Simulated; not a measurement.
## Mn₃Al: iterations to self-consistency

The calculation used DFT PBE, scalar-relativistic, plane waves, PAW.

```xyz
4
Lattice="0.0000 2.8580 2.8580 2.8580 0.0000 2.8580 2.8580 2.8580 0.0000" Properties=species:S:1:pos:R:3 pbc="T T T"
Mn    4.2870    4.2870    4.2870
Mn    1.4290    1.4290    1.4290
Mn    0.0000    0.0000    0.0000
Al    2.8580    2.8580    2.8580
```

The plane-wave cutoff is 420 eV. The Γ-centred k-mesh is 12×12×12 and the occupation rule is Gaussian smearing, 0.1 eV. The list of starting moments (μB, in atom order) is 1.12 1.12 0.95 0 and the check for lower electronic states after the SCF is off.

Each run starts from superposed atomic densities and uses Broyden mixing with its automatic preconditioner, at most 120 iterations and the default threshold on the density residual; only the length of the Broyden history differs.

Problem. Order these values of the length of the Broyden history from fewest iterations to most.
A. 5
B. 16
C. 2
D. 3

Solution. D (26 iterations), A (28 iterations), B (29 iterations), C (32 iterations).

```json
{"length of the Broyden history": "2", "iterations": "32", "converged": "yes", "density residual (eV) at iterations 1, 3, 5": "5.7 0.56 0.1"}
{"length of the Broyden history": "3", "iterations": "26", "converged": "yes", "density residual (eV) at iterations 1, 3, 5": "5.7 0.56 0.03"}
{"length of the Broyden history": "5", "iterations": "28", "converged": "yes", "density residual (eV) at iterations 1, 3, 5": "5.7 0.56 0.03"}
{"length of the Broyden history": "16", "iterations": "29", "converged": "yes", "density residual (eV) at iterations 1, 3, 5": "5.7 2.6 0.0059"}
```

Cost: 4 runs of about 0.75 core-minutes in all, on AMD EPYC 9R45 (Zen 5) (shared hosts).